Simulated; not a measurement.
# Calculated core-level photoemission for LiGaSi2O6

Cell: an entry of the Crystallography Open Database (COD; perhaps a calculated or model structure), its atoms then relaxed with PBE in this cell, repeated to a supercell; a hole's nearest image is 7.2 Å away.

```cif
data_LiGaSi2O6
_symmetry_space_group_name_H-M 'C2/c'
_symmetry_Int_Tables_number 15
_cell_length_a 9.6010
_cell_length_b 8.8390
_cell_length_c 5.1030
_cell_angle_alpha 90.000
_cell_angle_beta 110.700
_cell_angle_gamma 90.000
loop_
_atom_site_label
_atom_site_type_symbol
_atom_site_symmetry_multiplicity
_atom_site_Wyckoff_symbol
_atom_site_fract_x
_atom_site_fract_y
_atom_site_fract_z
Li1 Li 4 e 0.0000 0.2443 0.2500
Ga5 Ga 4 e 0.0000 0.8923 0.2500
Si9 Si 8 f 0.3012 0.0910 0.2544
O17 O 8 f 0.6170 0.5823 0.1415
O25 O 8 f 0.8709 0.7559 0.3528
O33 O 8 f 0.8602 0.5285 0.0129
```

One atom of each set is listed; the run and its k-mesh use a cell of 40 atoms with edges of 7.16, 7.16, 9.60 Å.

Method: Kohn–Sham DFT, PBE, plane waves and PAW, scalar-relativistic, 420 eV cutoff, Γ-centred 3×3×3 k-points, fixed occupations.

Each value is a total-energy difference between the cell with one core hole and the ground state (ΔSCF), counted from the top of the valence band. The cell with the hole is spin-polarised, as the shell with the hole is left with one unpaired spin. The periodic images are corrected with the calculated ε∞ = 3.12, 3.12, 3.09.

Simulated O 1s line (Gaussians of 0.5 eV width, one component a site), energies from the lowest component:

```
shift (eV)  height
      -1.5       0
      -1.3       0
      -1.1       0
      -0.9       0
      -0.7       0
      -0.5       4
      -0.3      24
      -0.1      60
       0.1      69
       0.3      66
       0.5      89
       0.7     100
       0.9      77
       1.1      32
       1.3       6
       1.5       1
       1.7       0
       1.9       0
       2.1       0
       2.3       0
```

(1) Which site gives which component? Order them by binding energy, lowest first.
A. atom 25: 1 Si at 1.61 Å, 1 Ga at 1.93 Å, 1 Li at 1.97 Å
B. atom 17: 1 Si at 1.66 Å, 1 Ga at 1.93 Å, 1 Li at 2.01 Å; also 1 Ga at 2.20 Å
C. atom 33: 2 Si at 1.62–1.63 Å, angle 136°; also 2 Li at 2.90–2.98 Å, 1 Ga at 3.31 Å

The program doubts some values: the potential far from the hole hasn't levelled off. Shifts between sites are good to a few tenths of an eV; absolute PBE values can be off by an eV or more. Multiplets, satellites and widths aren't calculated.

The cell isn't at the calculated equilibrium (pressure 6 GPa in the ground-state run).

Answers

(1) A (0.00 eV), B (0.52 eV), C (0.84 eV).

Of two timed runs behind this (inputs of 20 to 40 atoms), the shorter took 21 s of wall time and the longer 3.7 min, on 4 threads of Intel Xeon 6975P-C (Granite Rapids). Launch command: `dft run input.yaml --threads 4 --pin off --max-ram 8192MiB --backend cpu --events-out ev --progress --plain --runs-dir out`. The hosts were shared, so the times are rough. The program was a development build.
